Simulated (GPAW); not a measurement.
Set up this calculation in GPAW 26.7.0, as an ASE script.

```yaml
Task: band structure
Functional: PBEsol
Potentials_or_basis: PAW data sets generated in the run's folder for this functional
Cutoff: 600 eV
Basis: pw
k_mesh: 6 × 6 × 3
Occupations: fermi-dirac, width 0.05 eV
Spin: collinear spin, ferromagnetic start
Starting_moments: "[0.0, 0.0, 4.0] μB"
Hubbard_terms: Mn d U = 4 eV
Maxiter: 150
Band_path: GMKGALHA,LM,KH
Band_points: 60
```

MnI2:

```
I Mn
1.0
     4.16000    0.00000    0.00000
    -2.08000    3.60267    0.00000
     0.00000    0.00000    6.82000
I Mn
2 1
Direct
  0.66667 0.33333 0.75000
  0.33333 0.66667 0.25000
  0.00000 0.00000 0.00000
```

One way to write it, as run:

run.py

```python
from ase import Atoms
from ase.dft.bandgap import bandgap
from ase.io import write
from ase.units import GPa
from gpaw import GPAW, PW, setup_paths

setup_paths.insert(0, '.')

atoms = Atoms(['I', 'I', 'Mn'],
              cell=[[4.16, 0.0, 0.0],
                    [-2.08, 3.6026656797, 0.0],
                    [0.0, 0.0, 6.82]],
              scaled_positions=[[0.6666666667, 0.3333333333, 0.75],
                                [0.3333333333, 0.6666666667, 0.25],
                                [0.0, 0.0, 0.0]],
              pbc=True)
atoms.set_initial_magnetic_moments([0.0, 0.0, 4.0])

calc = GPAW(mode=PW(600),
            xc='PBEsol',
            kpts={'size': (6, 6, 3), 'gamma': True},
            occupations={'name': 'fermi-dirac', 'width': 0.05},
            setups={'Mn': ':d,4.0'},
            nbands=27,
            convergence={'density': 1e-05, 'energy': 1e-05},
            maxiter=150,
            txt='gpaw.txt')
atoms.calc = calc
energy = atoms.get_potential_energy()
forces = atoms.get_forces()
stress = atoms.get_stress()
calc.write('gs.gpw')
write('result.traj', atoms)
print(f'Energy: {energy:.6f} eV')
print('Forces (eV/A):')
print(forces.round(4))
print('Stress (GPa):', (stress / GPa).round(3))
print('Moments:', calc.get_magnetic_moments().round(3))
print('Fermi level:', round(calc.get_fermi_level(), 4), 'eV')
print(f'Gap: {bandgap(calc)[0]:.4f} eV, direct: {bandgap(calc, direct=True)[0]:.4f} eV')

path = atoms.cell.bandpath('GMKGALHA,LM,KH', npoints=60, eps=1e-4)
bs_calc = calc.fixed_density(kpts=path, symmetry='off', nbands=46,
                             convergence={'bands': 'CBM+6.0', 'eigenstates': 1e-6}, txt='bands.txt')
bs = bs_calc.band_structure()
bs.write('bs.json')
print(f'Gap on the path: {bandgap(bs_calc)[0]:.4f} eV')
```

Potentials or basis: PAW data sets generated in the run's folder for this functional, pw.

Command:

```sh
$ gpaw-setup -f PBEsol I Mn
$ OMP_NUM_THREADS=1 python run.py
```

Results of the run:

The pressure is -0.9 GPa, the largest force is 0.272 eV/Å and the band gap on the k mesh is 2.69 eV, indirect (least direct gap 2.82 eV). The band gap along the path is 2.66 eV, indirect (least direct gap 2.82 eV), the net moment is 5.00 μB per cell and the site moments are I +0.03; Mn +4.51 μB.

Caveat: spin-orbit coupling is left out, which moves the levels of the heavy elements; the cell's inner coordinates are idealised or old, which leaves forces on the atoms; this functional lacks dispersion, which binds the layers, so the pressure and a relaxed spacing across them are unreliable.

Run time: 3.9 min on 1 thread of Arm Neoverse V1, on a shared host, peak memory 0.62 GiB.
